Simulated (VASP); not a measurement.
## Bi2SO2 in VASP: the effect of strain

The system is Bi2SO2.

```
CELL_PARAMETERS angstrom
3.87730 -0.07755 0.00000
-0.23927 11.96369 0.00000
0.00000 0.00000 3.84260
ATOMIC_POSITIONS crystal
Bi 0.08066 0.35612 0.00000
Bi 0.91934 0.64388 0.00000
Bi 0.58066 0.14388 0.50000
Bi 0.41934 0.85612 0.50000
S 0.50000 0.50000 0.50000
S 0.00000 0.00000 0.00000
O 0.05900 0.24911 0.50000
O 0.94100 0.75089 0.50000
O 0.55900 0.25089 0.00000
O 0.44100 0.74911 0.00000
```

The cell comes from a database or a generator and needn't be the stable form of this composition.

The cell isn't the ideal one: strain = -0.04.

Alike in all runs:

- Program: VASP 6.6.1
- Task: single point
- Functional: PBE
- Potentials or basis: VASP PAW PBE potentials, release 64 (Bi_d, S, O)
- Cutoff: 520 eV
- k mesh: 5 × 3 × 5
- Occupations: fermi-dirac, width 0.05 eV
- Spin: no spin polarisation
- Strain kind: shear_xy
- Further INCAR settings: ALGO = Fast; EDIFF = 1e-07

```tsv
strain	largest force (eV/Å)
-0.04	0.68
-0.02	0.54
-0.01	0.48
0	?
0.01	0.48
0.02	0.54
0.04	0.68
```

Problem. What does the run with strain 0 give?

Solution. Largest force 0.44 eV/Å.

Worked out: A parabola through the other rows of the largest force, of slope 0 eV/Å per unit of strain there, gives 0.48 eV/Å, against the run's 0.44.

Time and hardware: 7 timed runs behind this (PBE single point; inputs of 10 atoms) took 2.2 to 3.1 min of wall time each (median 2.9 min), on one MPI rank of Intel Xeon 6975P-C (Granite Rapids). Launch command: `mpirun -np 1 vasp_std > vasp.out`. The hosts were shared with other jobs.
